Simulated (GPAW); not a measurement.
BP:

```
P B
1.0
     0.00000    2.26900    2.26900
     2.26900    0.00000    2.26900
     2.26900    2.26900    0.00000
P B
1 1
Direct
  0.75000 0.75000 0.75000
  0.00000 0.00000 0.00000
```

- Program: GPAW 26.7.0
- Task: relaxation of cell and atoms
- Functional: PBEsol
- Dispersion: D4
- Potentials or basis: PAW data sets generated in the run's folder for this functional
- Cutoff: 800 eV
- Basis: pw
- k mesh: 10 × 10 × 10
- Occupations: fermi-dirac, width 0.05 eV
- Spin: no spin polarisation

At the start: pressure -4.5 GPa; volume 11.68 Å³/atom.

Question: Where does the relaxation end?

Answer: Over 3 steps the energy falls by 4.1 meV/atom and the volume is 11.37 Å³/atom (-2.7 %); space group F-43m (No. 216, to 0.05 Å).

Step by step:
```csv
step,energy change (eV),largest force (eV/Å),pressure (GPa),volume (Å³)
1,0.0000,0.0000,-4.46,23.36
2,-0.0038,0.0000,-3.35,23.20
3,-0.0083,0.0000,0.09,22.73
```

Final structure:
```
P B
1.0
     0.00000    2.24836    2.24836
     2.24836    0.00000    2.24836
     2.24836    2.24836    0.00000
P B
1 1
Direct
  0.75000 0.75000 0.75000
  0.00000 0.00000 0.00000
```

Caveat: the real-space grid changes only in steps as the cell moves.

The PBEsol+D4 cell relaxation behind this (2 atoms in its input) took 2.1 min on one thread of Arm Neoverse N1. The host was shared, so the time is rough.
